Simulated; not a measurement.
## Relaxation: SrBi2O6

Run with:

```bash
dft run input.yaml --threads 2 --pin off --max-ram 3584MiB --backend cpu --events-out ev --progress --plain --runs-dir out
```

Input:

```yaml
crystal:
  lattice:
    - [2.774017, 4.804739, 0.0]
    - [-2.774017, 4.804739, 0.0]
    - [0.0, 0.0, 5.347166]
  atoms:
    - { symbol: Sr, position: [0.0, 0.0, 0.0] }
    - { symbol: Bi, position: [0.33333, 0.33334, 0.5] }
    - { symbol: Bi, position: [0.66667, 0.66666, 0.5] }
    - { symbol: O, position: [0.6278, 0.3722, 0.2764] }
    - { symbol: O, position: [0.0, 0.6278, 0.2764] }
    - { symbol: O, position: [0.3722, 0.0, 0.2764] }
    - { symbol: O, position: [0.0, 0.3722, 0.7236] }
    - { symbol: O, position: [0.3722, 0.6278, 0.7236] }
    - { symbol: O, position: [0.6278, 0.0, 0.7236] }
  symmetry: { tolerance: 0.0003 }
kpoints:
  mp_grid: { grid: [5, 5, 5], shift: [0, 0, 0] }
magnetization:
  spin_polarized: false
scf:
  occupations: { method: fermi_dirac, width: 0.0285 }
  lower_state_search: "off"
hamiltonian:
  pseudopotentials: { kind: paw }
  xc: pbe
basis:
  ecutwfc: 420
  fft_grid_basis: typed
relax:
  max_steps: 80
  cell: { p_target: 5.0 }
output:
  forces: true
  stress: true
  eigenvalues: true
  bader: true
  populations: true
  elf: true
  write_potential: true
  volumetric_format: npy
  dos:
    e_range: [-12, 8]
    de: 0.05
    projected: { site_lists: { Bi: [Bi], O: [O], Sr: [Sr] } }
  write_density: true
checkpoint:
  read: saved_state
```

Origin of the cell: a database entry, scaled a little.

The saved state is a converged single point of the same cell.

Steps («new basis» is an SCF on plane waves selected anew at the same cell):

```
step  ΔH (meV/atom)  max force component (eV/Å)  P (GPa)  volume (Å³)  SCF iterations   step was
   1            0.0                       0.094     4.51       142.54               5   accepted
   2           -4.0                       0.015     5.65       139.03               6   accepted
   3           -3.9                       0.028     4.87       140.62               6   accepted
   4           -4.0                       0.007     5.01       140.36               5   accepted
   5           -4.0                       0.000     5.00       140.37               5   accepted
   6           -3.5                       0.001     4.94       140.37               6  new basis
   7           -3.6                       0.001     5.00       140.16               5   accepted
   8           -3.5                       0.001     5.00       140.16               6  new basis
```

Step 1, with forces in eV/Å:

```xyz
9
Lattice="2.774 4.805 0.000 -2.774 4.805 0.000 0.000 0.000 5.347" Properties=species:S:1:pos:R:3:forces:R:3 pbc="T T T" step=1
Sr    0.000    0.000    0.000    0.000    0.000    0.000
Bi    0.000    3.203    2.674    0.000    0.000    0.000
Bi    0.000    6.406    2.674    0.000    0.000    0.000
O     0.709    4.805    1.478    0.094    0.000   -0.023
O    -1.742    3.016    1.478   -0.047    0.082   -0.023
O     1.032    1.788    1.478   -0.047   -0.082   -0.023
O    -1.032    1.788    3.869    0.047   -0.082    0.023
O    -0.709    4.805    3.869   -0.094    0.000    0.023
O     1.742    3.016    3.869    0.047    0.082    0.023
```

Step 2, with forces in eV/Å:

```xyz
9
Lattice="2.793 4.837 0.000 -2.793 4.837 0.000 0.000 0.000 5.146" Properties=species:S:1:pos:R:3:forces:R:3 pbc="T T T" step=2
Sr    0.000    0.000    0.000    0.000    0.000    0.000
Bi    0.000    3.225    2.573    0.000    0.000    0.000
Bi    0.000    6.449    2.573    0.000    0.000    0.000
O     0.722    4.837    1.398    0.002    0.000    0.015
O    -1.757    3.044    1.398   -0.001    0.002    0.015
O     1.035    1.793    1.398   -0.001   -0.002    0.015
O    -1.035    1.793    3.749    0.001   -0.002   -0.015
O    -0.722    4.837    3.749   -0.002    0.000   -0.015
O     1.757    3.044    3.749    0.001    0.002   -0.015
```

Step 3, with forces in eV/Å:

```xyz
9
Lattice="2.793 4.838 0.000 -2.793 4.838 0.000 0.000 0.000 5.203" Properties=species:S:1:pos:R:3:forces:R:3 pbc="T T T" step=3
Sr    0.000    0.000    0.000    0.000    0.000    0.000
Bi    0.000    3.225    2.601    0.000    0.000    0.000
Bi    0.000    6.451    2.601    0.000    0.000    0.000
O     0.726    4.838    1.427    0.006    0.000   -0.028
O    -1.760    3.048    1.427   -0.003    0.005   -0.028
O     1.033    1.790    1.427   -0.003   -0.005   -0.028
O    -1.033    1.790    3.776    0.003   -0.005    0.028
O    -0.726    4.838    3.776   -0.006    0.000    0.028
O     1.760    3.048    3.776    0.003    0.005    0.028
```

Step 8, with forces in eV/Å:

```xyz
9
Lattice="2.792 4.836 0.000 -2.792 4.836 0.000 0.000 0.000 5.190" Properties=species:S:1:pos:R:3:forces:R:3 pbc="T T T" step=8
Sr    0.000    0.000    0.000    0.000    0.000    0.000
Bi    0.000    3.224    2.595    0.000    0.000    0.000
Bi    0.000    6.448    2.595    0.000    0.000    0.000
O     0.724    4.836    1.419    0.001    0.000    0.000
O    -1.758    3.045    1.419    0.000    0.000    0.000
O     1.034    1.791    1.419    0.000    0.000    0.000
O    -1.034    1.791    3.772    0.000    0.000    0.000
O    -0.724    4.836    3.772   -0.001    0.000    0.000
O     1.758    3.045    3.772    0.000    0.000    0.000
```

| Property | Result |
| --- | --- |
| Enthalpy lowered by | 3.5 meV/atom |
| Volume change | -1.67 % |
| Final pressure | 5.00 GPa |
| Relaxation steps listed | 8 |
| Gap on the mesh | 1.32 eV |

Caveats: no spin-orbit coupling, though heavy elements are present; the relaxation held the start's symmetry, so the end may be a saddle point.

It ran for 76 s on 2 threads of Arm Neoverse V1, on a shared host, peak memory 0.48 GiB, from a saved density.
